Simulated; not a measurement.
**Property card for Bi$_{2}$TeSe$_{2}$**

Theory: DFT PBE+D3(BJ), scalar-relativistic, plane waves, PAW.

Plane waves to 420 eV, a k mesh through Γ of 12×12×12 on the computed 5-atom cell and Gaussian smearing (0.02 eV); no spin polarisation.

The structure is relaxed at this level of theory with its symmetry kept. Whether it is the stable form of this composition wasn't checked.

Symmetry: R-3m, No. 166, trigonal system. The conventional cell has a = 4.232 Å, b = 4.232 Å, c = 28.989 Å, α = 90.00°, β = 90.00°, γ = 120.00°. Bi (site symmetry 3m) is surrounded by 3 Se at 2.88 Å and 3 Te at 3.23 Å. Around Te (site symmetry -3m) lie 6 Bi at 3.23 Å. Se (site symmetry 3m) has 3 Bi at 2.88 Å as nearest neighbours.

| Property | Result |
| --- | --- |
| Volume per atom | 29.97 Å³ |
| Kohn–Sham band gap | 0.55 eV |
| Löwdin character of the top 1 eV of the valence band | Se 4p 50 %, Te 5p 36 % |
| Löwdin character of the lowest 1 eV of the conduction band | Bi 6p 62 %, Se 4p 24 %, unprojected 4 % |
| Bader charges (e) | Bi (2 in the cell) 0.90, Te (1 in the cell) -0.63, Se (2 in the cell) -0.59 |

Spin-orbit coupling is left out, which matters for the bands of heavy elements.

Cost: 1 run of about 6.1 core-minutes, on Arm Neoverse V1 (shared hosts).